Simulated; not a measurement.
Runs of the program on HfS2. Symmetry: P-3m1, No. 164, trigonal system. Conventional cell: a = 3.640 Å, b = 3.640 Å, c = 6.056 Å, α = 90.00°, β = 90.00°, γ = 120.00°. Hf (site symmetry -3m) is surrounded by 6 S at 2.54 Å. S (site symmetry 3m) has 3 Hf at 2.54 Å as nearest neighbours. The cell is a database's computed one.

```tsv
task	level	spin	cell	k mesh	cutoff (eV)	smearing	points for each segment of the path	gap on the mesh (eV)	pressure (GPa)	largest force (eV/Å)
single point	PBE	off	as given	8 × 8 × 5	420	gaussian 0.027 eV	-	1.20	1.9	0.22
single point	PBE	off	as given	8 × 8 × 5	420	gaussian 0.016 eV	-	1.20	1.9	0.22
single point	PBE	off	as given	8 × 8 × 5	420	gaussian 0.014 eV	-	1.20	1.9	0.22
relaxation of cell and atoms	RPBE+D4	off	relaxed	8 × 8 × 5	420	fermi-dirac 0.05 eV	-	(a)	0.0	-
band structure	r2SCAN	SOC, no magnetisation	as given	6 × 6 × 4	500	fermi-dirac 0.05 eV	14	1.49	0.6	0.05
```

Alike in all rows: potentials or basis built-in PAW.

**Question.** Fill in the values left out.

**Answer.** (a) 0.90.

Caveats: odd divisions of the mesh miss points on the zone boundary, where band edges often lie, so the gap on the mesh can be too wide (some runs); spin-orbit coupling is left out, which moves the levels of the heavy elements (some runs); this functional lacks dispersion, which binds the layers, so the pressure and a relaxed spacing across them are unreliable (some runs); the PAW data sets come from PBE, with cores solved anew for the run's functional, which leaves a small shift of forces and pressure (some runs); the plane-wave basis is chosen anew once the cell has moved, so the energies of steps on either side of that aren't comparable (some runs).

A k mesh can miss the band edges, and rows without SOC leave out spin-orbit coupling on Hf.

Wall-clock times with 3 atoms in the input: PBE single point (3 runs), 1.8 to 2.6 s each; RPBE+D4 cell relaxation, 29 s; r2SCAN band structure with spin-orbit coupling, 81 s. They ran on 2 threads of Intel Xeon at 2.7 GHz. Launch command: `dft run input.yaml --threads 2 --pin off --max-ram 5632MiB --backend cpu --events-out ev --progress --plain --runs-dir out`. Each time covers all that its run computed. The hosts were shared, so the times are rough. The program was a development build.
